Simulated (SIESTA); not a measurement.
ReOs in SIESTA: the effect of Hubbard term

ReOs, a slab with vacuum:

```
Re Os
1.0
     2.75733    0.00000    0.00000
    -1.37867    2.38792    0.00000
     0.00000    0.00000   25.95607
Re Os
3 3
Direct
  0.66667 0.33333 0.28895
  0.66667 0.33333 0.45779
  0.66667 0.33333 0.62663
  0.00000 0.00000 0.37337
  0.00000 0.00000 0.54221
  0.00000 0.00000 0.71105
```

Alike in all runs:

| Quantity | Value |
| --- | --- |
| Program | SIESTA 5.4.2 |
| Task | band structure |
| Functional | PBE |
| Potentials or basis | PseudoDojo 0.4 standard (PBE files) |
| Basis | DZP (energy shift 0.003 Ry; two zetas on semicore shells) |
| Grid cutoff | 800 Ry |
| Energy shift | 0.003 Ry |
| k mesh | 11 × 11 × 1 |
| Occupations | fermi-dirac, width 0.05 eV |
| Spin | no spin polarisation |
| dipole correction | yes |
| Hubbard projector method | 1 |
| U from the first cycle | yes |

| Hubbard term | largest force (eV/Å) |
| --- | --- |
| none | ? |
| Os d U = 2 eV, Re d U = 2 eV | 1.60 |
| Os d U = 4 eV, Re d U = 4 eV | 1.60 |
| Os d U = 6 eV, Re d U = 6 eV | 1.81 |

Question: What does the run with Hubbard term none give?

Answer: Largest force 1.57 eV/Å.

Worked out: The largest force follows no smooth curve through the other rows.

Caveats: U without spin polarisation on a metal has little footing (some runs); the U is typed as a test and isn't derived for this compound (some runs).

Wall time of the runs with 6 atoms in the input: PBE band structure, 3.6 min; PBE+U band structure (3 runs), 5.6 to 11 min each. They ran on one thread of Arm Neoverse V2. This isn't a like-for-like benchmark. The hosts were shared with other jobs.
